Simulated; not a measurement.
A run of the program is set up as follows.

File input.yaml:

```yaml
crystal:
  lattice:
    - [3.32, 0.0, 0.0]
    - [0.0, 4.54, 0.0]
    - [-2.7868682953, 0.0, 4.5589330534]
  atoms:
    - { symbol: Cu, position: [0.0, 0.5, 0.5] }
    - { symbol: Cu, position: [0.0, 0.0, 0.0] }
    - { symbol: F, position: [0.256, 0.2, 0.8] }
    - { symbol: F, position: [0.744, 0.7, 0.7] }
    - { symbol: F, position: [0.744, 0.8, 0.2] }
    - { symbol: F, position: [0.256, 0.3, 0.3] }
hamiltonian:
  xc: pbe
  pseudopotentials: { kind: paw }
kpoints:
  mp_grid: { grid: [9, 6, 6] }
scf:
  occupations: { method: fermi_dirac, width: 0.05 }
output:
  forces: true
  stress: true
  eigenvalues: true
```

Potentials or basis: built-in PAW.

The run is started by

```console
$ dft run input.yaml --threads 2 --pin off --max-ram 5120MiB --backend cpu --events-out ev --progress --plain --runs-dir out
```

Problem. Estimate the largest force.

Solution. 0.245 eV/Å.

Problem. What does it give for the band gap on the k mesh?

Solution. None (metal or under the smearing width).

Forces on the atoms (eV/Å):
```
Cu   0.000  0.000  0.000
Cu   0.000  0.000  0.000
F    0.071  0.166 -0.166
F   -0.071  0.166  0.166
F   -0.071 -0.166  0.166
F    0.071 -0.166 -0.166
```

Caveat: the run has no spin polarisation; semilocal functionals often make such compounds metallic where correlation or magnetic order opens a gap, which also shifts bond lengths. With open d or f shells a metallic result of PBE can be an artefact of self-interaction; +U or a hybrid may open a gap.

The PBE single point behind this (6 atoms in its input) took 9.4 s on 2 threads of Arm Neoverse V1, with a peak memory of 0.48 GiB. The host was shared, so the time is rough. The program was a development build.
